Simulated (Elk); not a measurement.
V: Kohn–Sham core eigenvalues

```
V
1.0
     0.00000    1.89638    1.89638
     1.89638    0.00000    1.89638
     1.89638    1.89638    0.00000
V
1
Direct
  0.00000 0.00000 0.00000
```

Structure from Materials Project entry mp-8632 (possibly hypothetical), not relaxed further.

Spin polarisation is left out, and whether a magnetic state lies lower isn't shown here.

The calculation used Elk 11.2.3 with local patches, DFT, PBE, all-electron APW+lo, Dirac cores, scalar-relativistic bands.

Settings: a Γ-centred 15×15×15 k mesh, Fermi–Dirac smearing of 0.0816 eV, R·Kmax = 8 on the mean sphere radius, lmax = 10, no spin polarisation; no run of a second program bears this one out, and levels, gaps and moments can depend on Elk's basis and start.

Levels are Kohn–Sham eigenvalues in eV below the Fermi level. Cores are solved by the Dirac equation on point nuclei, without Breit or QED terms; the bands are scalar-relativistic. These are initial-state values: measured binding energies are usually larger (except deep s levels of the heaviest atoms), while splittings and shifts carry over better.

V (sphere radius 2.33 bohr, 21.54 e inside): 1s 5357.4, 2s 596.39, 2p1/2 501.64, 2p3/2 494.54

What are the spin–orbit splittings of the core shells of V?

2p 7.1 eV.

Shifts from these values (positive: deeper below the Fermi level) under changes of the run:

```
               change  V 1s (eV)  V 2p3/2 (eV)
       functional LDA          ?             ?
volume scaled by 1.03      +0.08         +0.07
```

Give the missing entry: row "functional LDA", column "V 1s (eV)".

-13.73.

Give the missing entry: row "functional LDA", column "V 2p3/2 (eV)".

-0.57.

Cost: 3 timed runs behind this took 20 to 26 s of wall time each, on one thread (processor not recorded). Launch command of the longest: `OMP_NUM_THREADS=1 elk`.
